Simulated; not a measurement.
MgCl$_{2}$: what symmetry allows forces and stress to be

```yaml
crystal:
  lattice:
    - [3.93348, 0.00000, 0.00000]
    - [0.00000, 3.93348, 0.00000]
    - [0.00000, 0.00000, 5.66434]
  atoms:
    - { symbol: Mg, position: [0.55720, 0.50000, 0.00000] }
    - { symbol: Cl, position: [0.00000, 0.50000, 0.23497] }
    - { symbol: Cl, position: [0.50000, 0.00000, 0.76503] }
```

Level of theory: DFT PBEsol, scalar-relativistic, plane waves, PAW.

Settings: cutoff 420 eV, Γ-centred mesh 6×6×4 on the computed 3-atom cell, Gaussian smearing of 0.02 eV; no spin polarisation.

This distorted cell has space group Pm, with 2 operations.

Without a calculation: in which directions can each atom feel a force?

A force must be left unchanged by every operation that keeps its atom in place, so it lies in the space that those operations leave fixed. Atoms that the group maps onto each other feel forces of one size.
```json
{"atom": "Mg1", "site symmetry": "m", "operations at the site": "2", "equivalent to atom": "1", "allowed force (Cartesian)": "in the plane normal to (0.00, 1.00, 0.00)"}
{"atom": "Cl2", "site symmetry": "m", "operations at the site": "2", "equivalent to atom": "2", "allowed force (Cartesian)": "in the plane normal to (0.00, 1.00, 0.00)"}
{"atom": "Cl3", "site symmetry": "m", "operations at the site": "2", "equivalent to atom": "3", "allowed force (Cartesian)": "in the plane normal to (0.00, 1.00, 0.00)"}
```

That leaves 6 independent force components of 9, tied by 2 conditions that the forces sum to zero, so 4 remain. A relaxation in this cell that keeps the symmetry moves the atoms in these directions alone.

And the stress tensor?

It must be invariant under the point group, which leaves 4 independent components: yz, xy vanish.

Do the computed values obey this?

Yes. Forces (eV/Å):
```
Mg1 -1.286  0.000 -0.569
Cl2  1.261  0.000  0.390
Cl3  0.025  0.000  0.178
```

Stress (GPa, compression positive, xx yy zz yz xz xy): 0.61 -1.40 0.44 0.00 3.00 0.00. The program imposes the same operations on density, forces and stress, so this confirms the analysis and is no independent test of the calculation.

The cell holds layers, and where no dispersion correction was added their binding is poorly described.

This form isn't the usual stable structure of the compound.

Run time: the PBEsol single point behind this (3 atoms in its input) took 16 s on one thread (processor not recorded). Command: `dft run input.yaml --threads 1 --pin off --max-ram 1331MiB --backend cpu --events-out ev --progress --plain --runs-dir out`. The program was a development build.
